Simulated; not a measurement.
LuSi2Ru2: convergence with ecutrho ratio

Crystal: LuSi2Ru2.

```
Lu Ru Si
1.0
    -2.06785    2.06785    4.70845
     2.06785   -2.06785    4.70845
     2.06785    2.06785   -4.70845
Lu Ru Si
1 2 2
Direct
  0.00000 0.00000 0.00000
  0.25000 0.75000 0.50000
  0.75000 0.25000 0.50000
  0.62200 0.62200 0.00000
  0.37800 0.37800 0.00000
```

- Program: an electronic-structure code
- Task: convergence study
- Functional: PBEsol
- Potentials or basis: PseudoDojo standard (PBEsol files)
- Cutoff: 1361 eV
- Density cutoff: 5442 eV
- k mesh: 8 × 8 × 8
- Occupations: cold, width 0.1 eV
- Spin: no spin polarisation

These are the settings of the first run; the series varies ecutrho ratio, with any setting tied to it.

Hardware: 2 threads of Arm Neoverse V1, with other jobs on the host.

```tsv
ecutrho ratio	energy less the tightest run, at zero smearing (meV/atom)	SCF cycles	CPU time (s)	peak memory (GiB)
4	0.00	9	70	1
5	0.00	9	71	1.1
6	0.00	9	71	1.3
8	0.00	9	73	1.4
10	0.00	9	74	1.8
12	0.00	9	75	2.1
```

Against the tightest run, the energy stays within 1 meV/atom from 4 on. The tightest run that finished is the yardstick and may itself not be fully converged.

 The run has no spin-orbit coupling, so splittings on Lu are missing.
